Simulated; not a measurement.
# InP: the cost of one run

Method: DFT PBE, scalar-relativistic, plane waves, PAW.

The COD entry's cell or inner coordinates are ideal or old and differ from later refinements, so a difference from it is no clean test against experiment.

6 further runs of the same task are left out: 6 set aside as unsound or not needed.

## (1) Starting point

The structure is cubic, space group F-43m (No. 216). Conventional cell: a = 5.960 Å, b = 5.960 Å, c = 5.960 Å, α = 90.00°, β = 90.00°, γ = 90.00°. Around In (site symmetry -43m) lie 4 P at 2.58 Å. P (site symmetry -43m) has 4 In at 2.58 Å as nearest neighbours.

As a file:

```
CELL_PARAMETERS angstrom
5.96007 0.00000 0.00000
0.00000 -5.96007 0.00000
0.00000 0.00000 -5.96007
ATOMIC_POSITIONS crystal
In 0.00000 0.50000 0.50000
In 0.50000 0.00000 0.50000
In 0.50000 0.50000 0.00000
In 0.00000 0.00000 0.00000
P 0.75000 0.75000 0.75000
P 0.25000 0.25000 0.75000
P 0.25000 0.75000 0.25000
P 0.75000 0.25000 0.25000
```

It is built from the cell relaxed beforehand with the same method (26.46 Å³/atom).

## (2) The reference cell

The cell is repeated 4 times, 8 atoms in all. Reference values: F = -25416.0344 eV; pressure -0.02 GPa; largest force 0.000 eV/Å; gap on the mesh 0.44 eV. It was computed beforehand with the settings of the runs below.

## (3) Setting up random displacements

All atoms are moved at random with no net shift, in some cells together with a random strain.

## (4) Point rms move = 0.132 Å

The input, input.yaml:

```yaml
crystal:
  lattice:
    - [5.3999814828, 0.4415911268, 0.3568527095]
    - [-0.4415911268, -6.0312577424, 0.2052965392]
    - [-0.3568527095, 0.2052965392, -6.0344404848]
  atoms:
    - { symbol: In, position: [0.0056343562, 0.5291536619, 0.5109052865] }
    - { symbol: In, position: [0.5056604852, -0.0097789579, 0.5096956371] }
    - { symbol: In, position: [0.4891445877, 0.4703793602, 0.0022933806] }
    - { symbol: In, position: [0.0015840131, 0.0044664468, -0.0191843608] }
    - { symbol: P, position: [0.7538727381, 0.7682971852, 0.7418341521] }
    - { symbol: P, position: [0.2668990898, 0.2535120825, 0.7484747116] }
    - { symbol: P, position: [0.2455807569, 0.7399994206, 0.2582310671] }
    - { symbol: P, position: [0.7316239729, 0.2439708007, 0.2477501258] }
basis:
  ecutwfc: 420
kpoints:
  mp_grid: { grid: [6, 6, 6] }
hamiltonian:
  xc: pbe
scf:
  occupations: { method: gaussian, width: 0.05 }
output:
  forces: true
  stress: true
  eigenvalues: true
```

The run is started by

```sh
> dft run input.yaml --threads 1 --pin off --max-ram 2560MiB --backend cpu --events-out ev --progress --plain --runs-dir out
```

**Question.** How long does this run take on 1 thread of Intel Xeon 6975P-C (Granite Rapids), shared host, and how much memory does it need?

About 37 s, with a peak of 0.89 GiB.
